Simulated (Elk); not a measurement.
**Band table of TiFe**

```
cell (Å)
  2.9760 0.0000 0.0000
  0.0000 2.9760 0.0000
  0.0000 0.0000 2.9760
atom  nuclear charge  fractional position
  1  22.00  0.5000 0.5000 0.5000
  2  26.00  0.0000 0.0000 0.0000
```

The cell is entry 1522778 of the Crystallography Open Database, unrelaxed.

Level of theory: DFT with PBE, scalar-relativistic, in Elk 11.2.3 (with local patches); a Γ-centred 11×11×11 k mesh, Fermi–Dirac smearing of 0.054 eV, R·Kmax = 7.5, lmax = 8, sphere radii Ti 2.31, Fe 2.31 bohr, spin-polarised from start moments Fe2 up. all-electron APW+lo with Dirac cores.

The start moments died away, and the runs ended non-magnetic. Elk's basis wasn't converged run by run.

Path points, in fractions of the reciprocal vectors: Γ (0.000, 0.000, 0.000), X (0.000, 0.500, 0.000), M (0.500, 0.500, 0.000), R (0.500, 0.500, 0.500). The distance column jumps between branches of the path. Levels in eV from the Fermi level; bands 9 to 20, counted from the lowest band of the run. The gap is zero.

```
# k(1/Å) point b9 b10 b11 b12 b13 b14 b15 b16 b17 b18 b19 b20
0.000 Γ -7.36 -3.57 -3.57 -0.93 -0.93 -0.93 1.31 1.31 3.17 3.17 3.17 9.54
0.176 - -7.22 -3.50 -3.50 -0.94 -0.94 -0.90 1.23 1.34 2.97 2.97 3.13 8.88
0.352 - -6.81 -3.32 -3.31 -0.96 -0.96 -0.81 0.99 1.42 2.47 2.47 3.02 7.47
0.528 - -6.17 -3.09 -2.99 -0.98 -0.98 -0.69 0.61 1.47 1.90 1.90 2.86 6.00
0.704 - -5.34 -2.96 -2.60 -1.00 -1.00 -0.55 0.14 1.34 1.39 1.39 2.68 4.89
0.880 - -4.44 -3.09 -2.18 -1.00 -1.00 -0.44 -0.33 1.05 1.05 1.05 2.55 4.34
1.056 X -3.74 -3.49 -1.96 -1.00 -1.00 -0.57 -0.40 0.89 0.92 0.92 2.50 4.20
1.232 - -3.71 -3.43 -1.98 -1.18 -1.08 -0.63 -0.23 0.65 1.20 1.24 2.56 4.20
1.408 - -3.68 -3.33 -1.92 -1.30 -1.23 -1.06 0.31 0.50 1.57 1.72 2.70 4.17
1.583 - -3.75 -3.33 -1.60 -1.57 -1.46 -0.88 0.44 0.87 1.77 2.26 2.87 4.08
1.759 - -3.91 -3.42 -1.81 -1.78 -1.02 -0.19 0.42 1.35 1.71 2.72 3.00 3.89
1.935 - -4.05 -3.51 -1.98 -1.97 -0.31 0.43 0.57 1.37 1.66 3.02 3.10 3.58
2.111 M -4.10 -3.54 -2.04 -2.04 0.13 0.54 0.98 0.98 1.75 3.14 3.14 3.40
2.287 - -4.05 -3.50 -2.00 -1.95 -0.26 0.18 0.94 1.18 1.69 3.00 3.13 3.62
2.463 - -4.04 -3.36 -1.90 -1.69 -0.93 -0.53 0.86 1.37 1.49 2.64 3.13 4.24
2.638 - -4.34 -3.11 -1.74 -1.61 -1.30 -1.09 0.81 1.24 1.42 2.19 3.12 5.12
2.814 - -5.00 -2.94 -2.22 -1.54 -1.25 -0.89 0.93 1.07 1.41 1.83 3.11 6.11
2.989 - -5.80 -3.00 -2.74 -1.33 -1.16 -0.64 1.01 1.37 1.39 1.77 3.12 7.14
3.165 - -6.52 -3.21 -3.14 -1.15 -1.03 -0.66 1.08 1.35 2.06 2.13 3.13 8.12
3.341 - -7.05 -3.42 -3.41 -1.01 -0.96 -0.81 1.20 1.32 2.69 2.71 3.15 8.96
3.516 - -7.33 -3.55 -3.55 -0.94 -0.93 -0.91 1.30 1.31 3.11 3.11 3.16 9.47
3.604 Γ -7.36 -3.57 -3.57 -0.93 -0.93 -0.93 1.31 1.31 3.17 3.17 3.17 9.54
3.691 - -7.33 -3.55 -3.55 -0.94 -0.94 -0.91 1.30 1.30 3.09 3.15 3.15 9.52
3.865 - -7.06 -3.42 -3.42 -0.99 -0.99 -0.79 1.27 1.27 2.56 3.00 3.00 9.39
4.040 - -6.54 -3.17 -3.17 -1.12 -1.12 -0.66 1.23 1.23 1.86 2.74 2.74 9.15
4.214 - -5.81 -2.84 -2.84 -1.31 -1.31 -0.80 1.24 1.24 1.54 2.41 2.41 8.87
4.388 - -4.94 -2.48 -2.48 -1.55 -1.55 -1.33 1.28 1.28 1.89 2.11 2.11 8.61
4.562 - -4.01 -2.15 -2.15 -1.91 -1.78 -1.78 1.19 1.19 2.04 2.04 2.65 8.40
4.736 - -3.13 -2.31 -1.97 -1.97 -1.89 -1.89 0.92 0.92 2.30 2.30 3.66 8.29
4.910 - -2.54 -2.33 -2.08 -2.08 -1.76 -1.76 0.61 0.61 2.69 2.69 4.86 8.31
5.084 - -2.44 -2.11 -2.11 -1.91 -1.72 -1.72 0.37 0.37 3.09 3.09 6.25 8.48
5.258 - -2.22 -2.08 -2.08 -1.77 -1.77 -1.77 0.22 0.22 3.38 3.38 7.77 8.54
5.433 R -2.04 -2.04 -2.04 -1.81 -1.81 -1.81 0.17 0.17 3.49 3.49 8.30 9.02
5.608 - -2.18 -2.16 -2.04 -1.85 -1.78 -1.65 0.19 0.24 3.33 3.43 8.02 8.08
5.784 - -2.43 -2.36 -2.05 -1.95 -1.75 -1.42 0.25 0.43 2.93 3.26 6.84 6.85
5.960 - -2.74 -2.52 -2.04 -2.03 -1.71 -1.23 0.34 0.65 2.39 3.06 5.70 5.83
6.135 - -3.04 -2.69 -2.10 -1.98 -1.64 -1.13 0.43 0.83 1.80 2.90 4.61 5.08
6.311 - -3.30 -2.89 -2.10 -1.87 -1.47 -1.11 0.53 0.94 1.19 2.82 3.59 4.57
6.486 - -3.51 -3.13 -2.07 -1.68 -1.20 -1.09 0.58 0.62 0.97 2.63 2.74 4.30
6.662 - -3.66 -3.35 -2.01 -1.41 -1.04 -0.82 0.02 0.69 0.95 1.78 2.62 4.21
6.838 - -3.73 -3.48 -1.97 -1.09 -1.00 -0.46 -0.46 0.79 0.93 1.11 2.52 4.20
6.926 X -3.74 -3.49 -1.96 -1.00 -1.00 -0.57 -0.40 0.89 0.92 0.92 2.50 4.20
8.418 R -2.04 -2.04 -2.04 -1.81 -1.81 -1.81 0.17 0.17 3.49 3.49 8.30 9.02
8.581 - -2.12 -2.11 -2.11 -2.02 -1.64 -1.64 0.17 0.24 3.31 3.48 8.25 8.25
8.743 - -2.50 -2.35 -2.16 -2.16 -1.29 -1.29 0.16 0.38 2.91 3.46 7.09 7.09
8.906 - -3.04 -2.68 -2.16 -2.16 -0.82 -0.82 0.15 0.48 2.47 3.45 5.95 5.95
9.068 - -3.53 -3.04 -2.12 -2.12 -0.25 -0.25 0.14 0.52 2.12 3.43 4.88 4.88
9.230 - -3.89 -3.35 -2.07 -2.07 0.14 0.37 0.37 0.53 1.88 3.41 3.92 3.92
9.393 - -4.07 -3.52 -2.04 -2.04 0.13 0.53 0.89 0.89 1.76 3.24 3.24 3.40
9.474 M -4.10 -3.54 -2.04 -2.04 0.13 0.54 0.98 0.98 1.75 3.14 3.14 3.40
```

Time and hardware: the Elk run behind this (2 atoms in its input) took 5.6 min of wall time on one thread of Arm Neoverse N1. Command: `OMP_NUM_THREADS=1 elk`. The host was shared with other jobs.
